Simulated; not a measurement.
The system is Ge.

```
Ge
1.0
     0.00000    2.82891    2.82891
     2.82891    0.00000    2.82891
     2.82891    2.82891    0.00000
Ge
2
Direct
  0.75000 0.75000 0.75000
  0.50000 0.50000 0.50000
```

Base run:

```yaml
Program: an electronic-structure code
Functional: revPBE
Potentials_or_basis: all-electron LAPW, scalar-relativistic
Cutoff: 316 eV
Density_cutoff: 1264 eV
Basis_error_allowed: 0.001 eV/atom
k_mesh: 8 × 8 × 8
Occupations: fermi-dirac, width 0.05 eV
Spin: no spin polarisation
```

Its results: band gap on the k mesh 0.12 eV, direct; pressure 4.9 GPa.

Problem. The run is repeated on the same cell with these changes: functional from revPBE to r2SCAN. What comes out?

Solution. Band gap on the k mesh 0.45 eV, direct; pressure 0.7 GPa.

r2SCAN gives the wider gap, since meta-GGAs in the generalised Kohn-Sham scheme recover part of the derivative discontinuity.

Not every run made on this cell is shown here.

Timing: of two timed runs behind this (inputs of 2 atoms), the shorter took 17 s of wall time and the longer 24 s, on one thread of Arm Neoverse V1 or Intel Xeon Platinum 8259CL (Skylake/Cascade Lake). The hosts were shared, so the times are rough. The program was a development build.
